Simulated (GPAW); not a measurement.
# ScAg in GPAW: convergence with k mesh

Crystal: ScAg.

```xyz
2
Lattice="3.4120 0.0000 0.0000 0.0000 3.4120 0.0000 0.0000 0.0000 3.4120" Properties=species:S:1:pos:R:3 pbc="T T T"
Ag    0.0000    0.0000    0.0000
Sc    1.7060    1.7060    1.7060
```

```yaml
Program: GPAW 26.7.0
Task: convergence study
Functional: PBE
Potentials_or_basis: GPAW PAW data sets (gpaw-data 1.2.1), other valence
Cutoff: 600 eV
Basis: pw
k_mesh: 2 × 2 × 2
Occupations: fermi-dirac, width 0.05 eV
Spin: no spin polarisation
```

These are the settings of the first run; the series varies k mesh, with any setting tied to it.

Hardware: 1 thread of Arm Neoverse V1, on a shared host.

The values tried are 2 × 2 × 2, 3 × 3 × 3, 4 × 4 × 4, 5 × 5 × 5, 6 × 6 × 6, 7 × 7 × 7, 9 × 9 × 9, 10 × 10 × 10, loosest first. From which on does the pressure stay within 0.1 GPa of the tightest run that finished?

From 7 × 7 × 7 on.

```csv
k mesh,"energy less the tightest run, at zero smearing (meV/atom)",pressure (GPa),SCF cycles,CPU time (s),peak memory (GiB)
2 × 2 × 2,156.16,3.14,11,4.6,0.14
3 × 3 × 3,211.33,3.08,10,4.5,0.14
4 × 4 × 4,13.72,1.67,10,7.2,0.14
5 × 5 × 5,-17.84,1.82,10,7,0.14
6 × 6 × 6,8.89,2.22,10,11,0.15
7 × 7 × 7,8.84,2.02,10,11,0.15
9 × 9 × 9,-1.24,2.05,10,18,0.16
10 × 10 × 10,0.00,2.05,10,27,0.18
```

Not settled before the last step: the energy (to 1 meV/atom). Meshes of other sizes hit other points, so gaps and Fermi surfaces needn't settle smoothly. The tightest run that finished is the yardstick and may itself not be fully converged.
